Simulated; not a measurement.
**Sensitivity of the gradients in MgB2H8 to the input**

Cell: a Materials Project structure (computed, not necessarily an observed phase), atoms as given.

Space group I-4m2 (No. 119); a = 8.3362, c = 8.7604 Å.

```csv
site,Wyckoff,site symmetry,x,y,z
Mg1,2c,-4m2,0.0000,0.5000,0.2500
Mg2,2a,-4m2,0.0000,0.0000,0.0000
B,8i,.m.,0.0000,0.2235,0.1689
H7,8i,.m.,0.5000,0.2440,0.8056
H11,16j,1,0.1245,0.8511,0.1463
H19,8i,.m.,0.0000,0.6617,0.0808
```

One atom of each set is listed; the run and its k-mesh use a cell of 22 atoms with edges of 7.34, 7.34, 7.34 Å.

Reference run. Method: Kohn–Sham DFT, PBE, plane waves and PAW, scalar-relativistic, 420 eV cutoff, Γ-centred 5×5×5 k-points, Fermi–Dirac smearing 0.02 eV.

Problem. The input is changed as follows: `crystal.symmetry`: not typed → {detect: false}; `hamiltonian.xc`: pbe → lda. What happens to V_zz (10²¹ V/m²) and η?

Solution. 

```
site  V_zz reference  η reference  V_zz changed  η changed
 Mg1            1.30         0.00          1.28       0.00
 Mg2           -0.86         0.00         -0.80       0.00
   B            0.32         0.47          0.33       0.47
  H7            1.67         0.22          1.67       0.21
 H11            1.68         0.20          1.68       0.20
 H19            1.67         0.26          1.68       0.26
```

The largest change of V_zz is on Mg2, from -0.86 to -0.80. In per cent, |V_zz| changes by -7 to -1 on Mg, 0 on H (all sites that start above 0.5). SCF iterations: 6 and 7.

On the reference run: The lattice is static: at room temperature BH₄ may turn and average the couplings of its hydrogen.

Of two timed runs behind this (inputs of 22 atoms), the shorter needed 49 s of wall time and the longer 2.8 min, on one thread of Arm Neoverse N1. Launch command: `dft run input.yaml --threads 1 --pin off --max-ram 2560MiB --backend cpu --events-out ev --progress --plain --runs-dir out`. The hosts were shared with other jobs. The program was a development build.
